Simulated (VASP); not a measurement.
Write the native input for VASP 6.6.1 that does the following.

```yaml
Task: relaxation of cell and atoms
Functional: PBE
Potentials_or_basis: VASP PAW PBE potentials, release 64 (P, Ru_pv)
Cutoff: 600 eV
k_mesh: 8 × 12 × 6
Occupations: methfessel-paxton, width 0.1 eV
Spin: no spin polarisation
Further_INCAR_settings: ALGO = Normal; EDIFF = 1e-07; IBRION = 2; EDIFFG = -0.005; NSW = 90; ISIF = 3
```

The structure of PRu lies in POSCAR:

```
PRu                                     
1.0
    5.5513939365      0.0000000000      0.0000000000
   -0.0000000000      3.1504274540      0.0000000000
    0.0000000000      0.0000000000      6.2064680048
  P               Ru            
     4     4
Direct
     0.6906794593064696    0.2500000000000000    0.0638794072946792
     0.3093205406935306    0.7500000000000000    0.9361205927053209
     0.1906794593064695    0.2500000000000000    0.4361205927053208
     0.8093205406935304    0.7500000000000000    0.5638794072946791
     0.4908216330175982    0.2500000000000000    0.7063405615082547
     0.5091783669824016    0.7500000000000000    0.2936594384917453
     0.9908216330175984    0.2500000000000000    0.7936594384917453
     0.0091783669824017    0.7500000000000000    0.2063405615082548
```

The cell is a database's computed one.

One way to write it, as run:

INCAR

```
PREC = Accurate
ENCUT = 600
EDIFF = 1E-7
ISMEAR = 1
SIGMA = 0.1
LREAL = F
LASPH = T
NELM = 80
ALGO = Normal
ISIF = 3
LWAVE = F
LCHARG = F
GGA = PE
IBRION = 2
NSW = 90
EDIFFG = -0.005
KPAR = 4
```

KPOINTS

```
regular mesh
0
Gamma
  8 12 6
```

Potentials or basis: VASP PAW PBE potentials, release 64 (P, Ru_pv).

The run is started by

```console
$ cat potpaw_PBE.64/P/POTCAR potpaw_PBE.64/Ru_pv/POTCAR > POTCAR
$ mpirun -np 4 vasp_std > vasp.out
```

It gave:

```json
{
  "Relaxed volume": "13.57 Å³/atom",
  "Relaxed cell": "a = 5.551 Å, b = 3.151 Å, c = 6.208 Å, α = 90.00°, β = 90.00°, γ = 90.00°",
  "Space group after relaxing (to 0.05 Å)": "Pnma (No. 62)",
  "Energy gained by relaxing": "0.0 meV/atom",
  "Ionic steps": "5",
  "Pressure after relaxing": "0.0 GPa",
  "Band gap on the k mesh": "none (metal or under the smearing width)"
}
```

Run time: 8.8 min on 4 MPI ranks on Intel(R) Xeon(R) Platinum 8375C CPU @ 2.90GHz (Ice Lake), with other jobs on the host, peak memory 0.7 GiB a rank.
